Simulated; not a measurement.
**Ti$_{3}$Si: an elastic constant from a strain scan**

These are results of DFT PBE, scalar-relativistic, plane waves, PAW, not measurements. Settings: plane waves to 420 eV, k-mesh 14×14×14 (Γ-centred), Gaussian smearing 0.15 eV. Collinear spins, started from moments 0.2, 0.2, 0.9, 0.0 μB in atom order; the magnetic state may not be the lowest. Energies are free energies at this smearing, counted from the undisturbed cell; pressure is positive in compression.

The starting cell (relaxed at this level; with this scan's settings it stands at -0.1 GPa; it needn't be the usual structure):

```
Ti Si
1.0
     0.00000    3.14501    3.14501
     3.14501    0.00000    3.14501
     3.14501    3.14501    0.00000
Ti Si
3 1
Direct
  0.75000 0.75000 0.75000
  0.25000 0.25000 0.25000
  0.00000 0.00000 0.00000
  0.50000 0.50000 0.50000
```

The cell is strained by ε times the Voigt pattern (0, 0, 0, 1, 0, 0) (xx, yy, zz, yz, xz, xy; engineering shear) with fractional coordinates fixed. The cell holds 4 atoms in V0 = 62.22 Å³. The stress column is τ = (1/V0) dE/dε, got from the stress tensor σ (compression positive) at each point as −det(1 + εP) σ : P(1 + εP)⁻¹, with P the pattern as a tensor.

| ε | ΔE (meV/atom) | τ (GPa) |
| --- | --- | --- |
| -0.0400 | ? | ? |
| -0.0200 | 1.430 | -1.474 |
| 0.0000 | 0.000 | 0.000 |
| 0.0100 | 0.357 | 0.737 |
| 0.0300 | 3.219 | 2.213 |

**Question.** Which combination of elastic constants does this scan measure, and how large is it?

**Answer.** For small ε, τ = τ0 + Kε with K = pᵀCp, which for this pattern is C44 in the cubic axes. The parabola through τ at ε = -0.0200, 0 and 0.0100 has slope K = 74 GPa at zero. The energies per cell, E = NΔE, of the same two points give K = 2[E(ε₊)/ε₊ − E(ε₋)/ε₋]/[(ε₊ − ε₋)V0] = 74 GPa, in agreement. These are clamped-ion values.

**Question.** Predict the withheld row at ε = -0.0400 from the harmonic law, and compare.

**Answer.** ΔE = V0(τ0 ε + Kε²/2)/N = 5.721 meV/atom and τ = -2.95 GPa. The calculation gives 5.727 meV/atom and -2.95 GPa, a miss of 0.01 meV/atom at most, so the harmonic law still holds here.

Forces appear on the atoms along this scan, and letting them relax would lower the energy and soften the response. In a metal these slopes depend on the k mesh and the smearing.

Cost: 5 runs of about 8.4 core-minutes in all, on Intel Xeon Platinum 8259CL (Skylake/Cascade Lake) (shared hosts).